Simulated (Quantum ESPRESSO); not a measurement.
# GeSe (Fm-3m) in Quantum ESPRESSO: reference runs

Aim: a first look at GeSe with PBE, on the cell as given and on a disturbed one, and energy against volume gives the equilibrium volume and stiffness.

Everything below comes from runs of Quantum ESPRESSO 7.5. Logs are shortened: lines on timing, memory, paths and dates and some standing lists are left out, and cuts for length are marked.

### 1 Starting point

It takes space group Fm-3m (No. 225, cubic). Conventional cell: a = 5.617 Å, b = 5.617 Å, c = 5.617 Å, α = 90.00°, β = 90.00°, γ = 90.00°. Se (site symmetry m-3m) has 6 Ge at 2.81 Å as nearest neighbours. Around Ge (site symmetry m-3m) lie 6 Se at 2.81 Å.

Measurements of this composition are mostly on another form, of space group No. 62.

### 2 Single point, PBE

Contents of pw.in:

```
&CONTROL
  calculation = 'scf'
  prefix = 'pwscf'
  outdir = './tmp'
  pseudo_dir = './pseudo'
  tprnfor = .true.
  tstress = .true.
  disk_io = 'nowf'
/
&SYSTEM
  ibrav = 0
  nat = 2
  ntyp = 2
  ecutwfc = 55
  ecutrho = 440
  nbnd = 16
  occupations = 'smearing'
  smearing = 'fd'
  degauss = 0.00367493
/
&ELECTRONS
  conv_thr = 4d-10
  electron_maxstep = 120
  mixing_beta = 0.5
/
ATOMIC_SPECIES
Se    78.9710 Se_pbe_v1.uspp.F.UPF
Ge    72.6300 ge_pbe_v1.4.uspp.F.UPF
CELL_PARAMETERS angstrom
   0.0000000000    2.8084536552    2.8084536552
   2.8084536552    0.0000000000    2.8084536552
   2.8084536552    2.8084536552    0.0000000000
ATOMIC_POSITIONS crystal
Se     0.5000000000    0.5000000000    0.5000000000
Ge     0.0000000000    0.0000000000    0.0000000000
K_POINTS automatic
8 8 8 0 0 0
```

Potentials or basis: SSSP 1.3 efficiency PBE.

The run is started by

```
OMP_NUM_THREADS=1 pw.x -in pw.in > pw.out
```

pw.out:

```text
This program is part of the open-source Quantum ESPRESSO suite
     for quantum simulation of materials; please cite
[... 6 lines left out ...]
     using ibrav=0 with symmetry is DISCOURAGED, use correct ibrav instead

     Subspace diagonalization in iterative solution of the eigenvalue problem:
     a serial algorithm will be used

     G-vector sticks info
     --------------------
     sticks:   dense  smooth     PW     G-vecs:    dense   smooth      PW
     Sum        1711     847    253                46367    16457    2733

     Using Slab Decomposition

     bravais-lattice index     =            0
     lattice parameter (alat)  =       7.5055  a.u.
     unit-cell volume          =     298.9705 (a.u.)^3
     number of atoms/cell      =            2
     number of atomic types    =            2
     number of electrons       =        20.00
     number of Kohn-Sham states=           16
     kinetic-energy cutoff     =      55.0000  Ry
     charge density cutoff     =     440.0000  Ry
     scf convergence threshold =      4.0E-10
     mixing beta               =       0.5000
     number of iterations used =            8  plain     mixing
     Exchange-correlation=  SLA  PW   PBX  PBC
                           (   1   4   3   4   0   0   0)

     celldm(1)=   7.505526  celldm(2)=   0.000000  celldm(3)=   0.000000
     celldm(4)=   0.000000  celldm(5)=   0.000000  celldm(6)=   0.000000

     crystal axes: (cart. coord. in units of alat)
               a(1) = (   0.000000   0.707107   0.707107 )
               a(2) = (   0.707107   0.000000   0.707107 )
               a(3) = (   0.707107   0.707107   0.000000 )

     reciprocal axes: (cart. coord. in units 2 pi/alat)
               b(1) = ( -0.707107  0.707107  0.707107 )
               b(2) = (  0.707107 -0.707107  0.707107 )
               b(3) = (  0.707107  0.707107 -0.707107 )

     PseudoPot. # 1 for Se read from file:
     Se_pbe_v1.uspp.F.UPF
     Pseudo is Ultrasoft + core correction, Zval =  6.0
     Generated by new atomic code, or converted to UPF format
     Using radial grid of  877 points,  6 beta functions with:
                l(1) =   0
                l(2) =   0
                l(3) =   1
                l(4) =   1
                l(5) =   2
                l(6) =   2
     Q(r) pseudized with  8 coefficients,  rinner =    1.300   1.300   1.300
                                                       1.300   1.300

     PseudoPot. # 2 for Ge read from file:
     ge_pbe_v1.4.uspp.F.UPF
     Pseudo is Ultrasoft + core correction, Zval = 14.0
     Generated by new atomic code, or converted to UPF format
     Using radial grid of  873 points,  6 beta functions with:
                l(1) =   0
                l(2) =   0
                l(3) =   1
                l(4) =   1
                l(5) =   2
                l(6) =   2
     Q(r) pseudized with  8 coefficients,  rinner =    1.400   1.400   1.400
                                                       1.400   1.400

     atomic species   valence    mass     pseudopotential
     Se                6.00    78.97100     Se( 1.00)
     Ge               14.00    72.63000     Ge( 1.00)

     48 Sym. Ops., with inversion, found

   Cartesian axes

     site n.     atom                  positions (alat units)
         1        Se     tau(   1) = (   0.7071068   0.7071068   0.7071068  )
         2        Ge     tau(   2) = (   0.0000000   0.0000000   0.0000000  )

     number of k points=    29  Fermi-Dirac smearing, width (Ry)=  0.0037
                       cart. coord. in units 2pi/alat
        k(    1) = (   0.0000000   0.0000000   0.0000000), wk =   0.0039062
        k(    2) = (   0.0883883   0.0883883  -0.0883883), wk =   0.0312500
        k(    3) = (   0.1767767   0.1767767  -0.1767767), wk =   0.0312500
        k(    4) = (   0.2651650   0.2651650  -0.2651650), wk =   0.0312500
        k(    5) = (  -0.3535534  -0.3535534   0.3535534), wk =   0.0156250
        k(    6) = (   0.1767767   0.0000000   0.0000000), wk =   0.0234375
[... 21 lines left out ...]
        k(   28) = (  -0.7071068   0.1767767   0.0000000), wk =   0.0468750
        k(   29) = (  -0.7071068   0.3535534   0.0000000), wk =   0.0234375

     Dense  grid:    46367 G-vectors     FFT dimensions: (  54,  54,  54)

     Smooth grid:    16457 G-vectors     FFT dimensions: (  36,  36,  36)

     Initial potential from superposition of free atoms

     starting charge      19.9991, renormalised to      20.0000
     Starting wfcs are   13 randomized atomic wfcs +    3 random wfcs

     Self-consistent Calculation

     iteration #  1     ecut=    55.00 Ry     beta= 0.50
     Davidson diagonalization with overlap
     ethr =  1.00E-02,  avg # of iterations =  4.8

     Threshold (ethr) on eigenvalues was too large:
     Diagonalizing with lowered threshold

     Davidson diagonalization with overlap
     ethr =  1.38E-04,  avg # of iterations =  3.0

     total energy              =    -257.27729645 Ry
     estimated scf accuracy    <       0.02705810 Ry

     iteration #  2     ecut=    55.00 Ry     beta= 0.50
     Davidson diagonalization with overlap
     ethr =  1.35E-04,  avg # of iterations =  2.0
[... 36 lines left out ...]
     total energy              =    -257.28457470 Ry
     estimated scf accuracy    <          1.8E-09 Ry

     iteration #  8     ecut=    55.00 Ry     beta= 0.50
     Davidson diagonalization with overlap
     ethr =  8.92E-12,  avg # of iterations =  2.1

     End of self-consistent calculation

          k = 0.0000 0.0000 0.0000 (  2085 PWs)   bands (ev):

   -16.8370 -16.8370 -16.8341 -16.8341 -16.8341  -6.5915   2.8396   6.0066
     6.0066   6.0066  12.4089  12.4089  12.4089  14.3200  14.3200  14.3200

          k = 0.0884 0.0884-0.0884 (  2055 PWs)   bands (ev):

   -16.8374 -16.8374 -16.8339 -16.8335 -16.8335  -6.4373   2.0943   6.0161
     6.0161   6.4922  11.6080  11.6080  11.6512  14.3345  14.7371  14.7371

          k = 0.1768 0.1768-0.1768 (  2060 PWs)   bands (ev):
[... 6 lines left out ...]
   -16.8394 -16.8394 -16.8332 -16.8301 -16.8301  -5.4331  -0.6182   6.1787
     6.1787   7.8018   9.2667   9.3381   9.3381  16.2439  17.6924  17.6924

          k =-0.3536-0.3536 0.3536 (  2060 PWs)   bands (ev):

   -16.8399 -16.8399 -16.8331 -16.8293 -16.8293  -5.1146  -1.1969   6.2507
     6.2507   8.3579   8.4956   8.9578   8.9578  17.7272  19.1878  19.8000

          k = 0.1768 0.0000 0.0000 (  2037 PWs)   bands (ev):

   -16.8382 -16.8366 -16.8344 -16.8331 -16.8331  -6.3869   2.0265   5.6518
     5.6518   7.1741  10.1508  12.4647  12.4647  13.4192  15.4016  15.4016

          k = 0.2652 0.0884-0.0884 (  2054 PWs)   bands (ev):

   -16.8395 -16.8368 -16.8344 -16.8319 -16.8316  -6.0500   1.0702   5.4273
     5.5489   7.3994   9.4121  11.8574  11.8961  13.3986  16.4023  16.6112

          k = 0.3536 0.1768-0.1768 (  2057 PWs)   bands (ev):
[... 11 lines left out ...]
   -16.8400 -16.8393 -16.8327 -16.8298 -16.8298  -5.1852  -0.8082   4.7985
     6.1432   7.5269   9.0858   9.2521  11.4192  16.3185  17.5552  18.6563

          k =-0.0884-0.2652 0.2652 (  2054 PWs)   bands (ev):

   -16.8390 -16.8387 -16.8332 -16.8315 -16.8306  -5.7058   0.1740   4.8079
     6.4540   7.9784   9.0219   9.3526  12.1162  14.9298  15.8443  18.2824

          k = 0.0000-0.1768 0.1768 (  2047 PWs)   bands (ev):

   -16.8382 -16.8375 -16.8338 -16.8330 -16.8321  -6.1908   1.3232   5.2643
     6.3602   7.3118  10.2019  10.2615  12.4264  14.3417  14.8801  16.3139

          k = 0.3536 0.0000 0.0000 (  2045 PWs)   bands (ev):

   -16.8415 -16.8355 -16.8354 -16.8306 -16.8306  -5.8278   1.0232   4.9415
     4.9415   6.0662  10.6139  12.2063  12.9094  12.9094  17.6369  17.9497

          k = 0.4419 0.0884-0.0884 (  2060 PWs)   bands (ev):

   -16.8431 -16.8357 -16.8353 -16.8295 -16.8291  -5.4057   0.3874   4.4528
     4.7492   5.2274  11.6673  12.1738  12.4877  12.9537  19.0250  19.2549

          k =-0.1768-0.5303 0.5303 (  2067 PWs)   bands (ev):

   -16.8433 -16.8367 -16.8339 -16.8295 -16.8284  -4.9805  -0.3600   3.6193
     4.8956   5.5676  11.4235  11.4492  12.9591  13.7119  19.0117  20.2322

          k =-0.0884-0.4419 0.4419 (  2062 PWs)   bands (ev):

   -16.8421 -16.8379 -16.8321 -16.8304 -16.8291  -4.8981  -0.6268   3.2944
     5.3687   6.2620  10.4108  10.6434  13.3868  15.7049  17.0870  18.0689

          k = 0.0000-0.3536 0.3536 (  2065 PWs)   bands (ev):

   -16.8402 -16.8387 -16.8321 -16.8306 -16.8304  -5.2501  -0.3239   3.6911
     6.0488   7.2382   9.5576   9.6633  13.1769  15.7887  16.5580  18.1896

          k = 0.5303 0.0000 0.0000 (  2068 PWs)   bands (ev):

   -16.8455 -16.8363 -16.8344 -16.8281 -16.8281  -5.1389   0.6584   3.4145
     4.3632   4.3632  11.4130  13.5240  13.5938  13.5938  18.6122  20.0703

          k =-0.0884-0.6187 0.6187 (  2064 PWs)   bands (ev):

   -16.8461 -16.8359 -16.8347 -16.8278 -16.8275  -4.8575   0.4543   2.4688
     4.3418   4.5745  11.6831  13.1227  13.3765  14.5931  20.0127  20.2038

          k = 0.0000-0.5303 0.5303 (  2065 PWs)   bands (ev):

   -16.8446 -16.8361 -16.8341 -16.8289 -16.8280  -4.7509  -0.1049   2.4032
     4.6923   5.2696  11.8474  11.9447  13.5806  14.5478  18.4525  19.3234

          k =-0.7071 0.0000 0.0000 (  2044 PWs)   bands (ev):

   -16.8474 -16.8367 -16.8340 -16.8271 -16.8271  -4.7985   0.9845   1.9324
     4.1502   4.1502  11.1430  13.9591  13.9591  15.2763  19.2124  21.5477

          k = 0.3536 0.1768 0.0000 (  2054 PWs)   bands (ev):

   -16.8408 -16.8369 -16.8343 -16.8307 -16.8303  -5.6630   0.4164   4.5082
     5.6707   6.7017  10.0837  10.8350  12.5932  13.7051  17.2377  18.3472

          k =-0.2652-0.4419 0.6187 (  2060 PWs)   bands (ev):

   -16.8416 -16.8377 -16.8332 -16.8302 -16.8292  -5.1729  -0.3640   4.0506
     4.9633   6.9838   9.5207  11.2279  12.6993  14.4848  18.3359  18.7537

          k =-0.1768-0.3536 0.5303 (  2062 PWs)   bands (ev):
[... 6 lines left out ...]
   -16.8443 -16.8357 -16.8350 -16.8290 -16.8281  -5.0392   0.1308   3.4964
     3.9048   5.7015  11.3741  12.2825  13.2172  13.9482  19.1326  19.7153

          k =-0.0884-0.4419 0.6187 (  2070 PWs)   bands (ev):

   -16.8440 -16.8366 -16.8335 -16.8301 -16.8276  -4.7802  -0.1860   2.8671
     3.6778   6.5588  10.2283  12.9596  13.9348  14.3516  17.0670  21.0619

          k = 0.0000-0.3536 0.5303 (  2064 PWs)   bands (ev):

   -16.8428 -16.8374 -16.8318 -16.8314 -16.8282  -4.8442  -0.3785   3.0556
     4.0819   7.2547   9.3106  12.4624  13.6974  15.6003  16.0127  19.6237

          k =-0.7071 0.1768 0.0000 (  2064 PWs)   bands (ev):

   -16.8459 -16.8353 -16.8351 -16.8285 -16.8271  -4.7484   0.3935   2.1685
     3.6844   5.4616  11.8595  12.0744  14.2609  14.8950  18.6024  20.2760

          k =-0.7071 0.3536 0.0000 (  2048 PWs)   bands (ev):

   -16.8440 -16.8367 -16.8319 -16.8319 -16.8271  -4.6951  -0.0333   2.8258
     2.8258   7.3908   9.4451  13.8567  13.8567  15.5682  15.5682  20.9240

     the Fermi energy is     8.4268 ev

!    total energy              =    -257.28457470 Ry
     estimated scf accuracy    <          1.8E-11 Ry
     smearing contrib. (-TS)   =      -0.00005822 Ry
     internal energy E=F+TS    =    -257.28451648 Ry

     The total energy is F=E-TS. E is the sum of the following terms:
     one-electron contribution =    -136.17737941 Ry
     hartree contribution      =      84.27868008 Ry
     xc contribution           =     -87.92640450 Ry
     ewald contribution        =    -117.45941265 Ry

     convergence has been achieved in   8 iterations

     Forces acting on atoms (cartesian axes, Ry/au):

     atom    1 type  1   force =     0.00000000    0.00000000    0.00000000
     atom    2 type  2   force =     0.00000000    0.00000000    0.00000000

     Total force =     0.000000     Total SCF correction =     0.000000

     Computing stress (Cartesian axis) and pressure

          total   stress  (Ry/bohr**3)                   (kbar)     P=       14.43
   0.00009811   0.00000000   0.00000000           14.43        0.00        0.00
   0.00000000   0.00009811  -0.00000000            0.00       14.43       -0.00
   0.00000000  -0.00000000   0.00009811            0.00       -0.00       14.43

=------------------------------------------------------------------------------=
   JOB DONE.
=------------------------------------------------------------------------------=
```

Run time: 20 s. Hardware: 1 thread of Intel Xeon Platinum 8488C (Sapphire Rapids), shared host; peak memory 0.23 GiB.

What came out:

| Quantity | Value |
| --- | --- |
| Free energy | -3500.5350 eV |
| Pressure | 1.4 GPa |
| Band gap on the k mesh | 0.14 eV, direct |

Levels at points of the mesh, in eV from the valence-band top:
| k point | band 7 | band 8 | band 9 | band 10 | band 11 | band 12 | band 13 | band 14 |
| --- | --- | --- | --- | --- | --- | --- | --- | --- |
| (0.00, 0.00, 0.00) | -5.52 | -2.35 | -2.35 | -2.35 | 4.05 | 4.05 | 4.05 | 5.96 |
| (0.00, 0.00, -0.50) | -9.55 | -2.11 | -2.11 | 0.00 | 0.14 | 0.60 | 0.60 | 9.37 |
| (0.00, -0.50, -0.50) | -7.37 | -6.43 | -4.21 | -4.21 | 2.79 | 5.60 | 5.60 | 6.92 |

[end of part 1 of 2]
